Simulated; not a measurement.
**YNiC2 under changes of volume**

One of the cells (12.111 Å³/atom); the others are scaled copies at fixed shape and fractional positions:

```
Y Ni C
1.0
     3.61052    0.00000    0.00000
     0.00000    2.24280    2.99123
     0.00000   -2.24280    2.99123
Y Ni C
1 1 2
Direct
  0.00000 0.00314 0.00314
  0.50000 0.61343 0.61343
  0.50000 0.15059 0.45584
  0.50000 0.45584 0.15059
```

The cell is a database's computed one.

- Program: an electronic-structure code
- Functional: PBEsol
- Potentials or basis: all-electron LAPW, scalar-relativistic
- Cutoff: 566 eV (chosen from the basis error)
- Basis error allowed: 0.001 eV/atom
- k mesh: 7 × 8 × 8
- Occupations: fermi-dirac, width 0.05 eV
- Spin: collinear spin, ferromagnetic start
- Starting moments: [0.0, 1.0, 0.0, 0.0] μB

```csv
volume (Å³/atom),energy over the lowest point (meV/atom),pressure (GPa),largest force (eV/Å)
11.384,?,?,?
11.627,3.43,4.5,0.797
11.869,0.00,0.2,0.479
12.111,2.67,-3.6,0.180
12.353,10.83,-7.1,0.111
12.595,23.93,-10.2,0.375
12.838,41.45,-12.9,0.627
```

Question: What does the run at 11.384 Å³/atom give?

Answer: Energy over the lowest point 13.66 meV/atom; pressure 9.2 GPa; largest force 1.135 eV/Å.

Worked out: A Birch-Murnaghan fit of order 3 (a polynomial in V^(-2/3)) to the other rows has its minimum at 11.88 Å³/atom with B0 = V·E''(V) = 198 GPa and B' = 4.5 at fixed shape and positions, which overstates the stiffness. It gives 13.79 meV/atom at 11.384 Å³/atom, against the run's 13.66, and -dE/dV = 9.3 GPa, against 9.2.

Energies are extrapolated to zero smearing.

Caveats: the starting moments weren't kept; forces of over 1 eV/Å show positions far from the minimum, so gaps and moduli don't describe the material at rest (some runs).

Time and hardware: 7 timed runs behind this (PBEsol single point; inputs of 4 atoms) needed 98 s to 1.8 min of wall time each (median 1.7 min), on 4 threads of Arm Neoverse V2. Launch command: `dft run input.yaml --threads 4 --pin off --max-ram 12288MiB --backend cpu --events-out ev --progress --plain --runs-dir out`. The hosts were shared, so the times are rough. The program was a development build.
